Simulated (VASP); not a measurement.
Here is a VASP 6.6.1 calculation.

INCAR

```
SYSTEM = K
PREC = Accurate
ENCUT = 520
EDIFF = 1E-7
ISMEAR = -1
SIGMA = 0.05
LREAL = .False.
LASPH = .True.
NELM = 80
ALGO = Normal
ISIF = 2
LWAVE = .False.
LCHARG = .True.
GGA = PE
LELF = .True.
LVHAR = .True.
NBANDS = 10
```

KPOINTS

```
Automatic mesh
0
Gamma
  6 6 6
  0 0 0
```

POSCAR

```
K
1.0
    4.2842340000      0.0662860000     -0.0631490000
    0.0662860000      4.3104980000     -0.0386330000
   -0.0631490000     -0.0386330000      4.3390380000
K
1
Direct
   -0.0048490000      0.0001300000      0.0026810000
```

Potentials or basis: VASP PAW PBE potentials, release 64 (K_sv).

Command:

```sh
$ cat potpaw_PBE.64/K_sv/POTCAR > POTCAR
$ mpirun -np 1 vasp_std > vasp.out
```

Q: What does it give for the pressure?

A: 0.0 GPa.

Q: What does it give for the band gap on the k mesh?

A: None (metal or under the smearing width).

Stress tensor (GPa, compression positive):
```
 0.01  0.08 -0.08
 0.08 -0.04 -0.04
-0.08 -0.04 -0.10
```

Time and hardware: the PBE single point behind this took 76 s of wall time on one MPI rank of AMD EPYC 7R43 (Zen 3). The host was shared, so the time is rough.
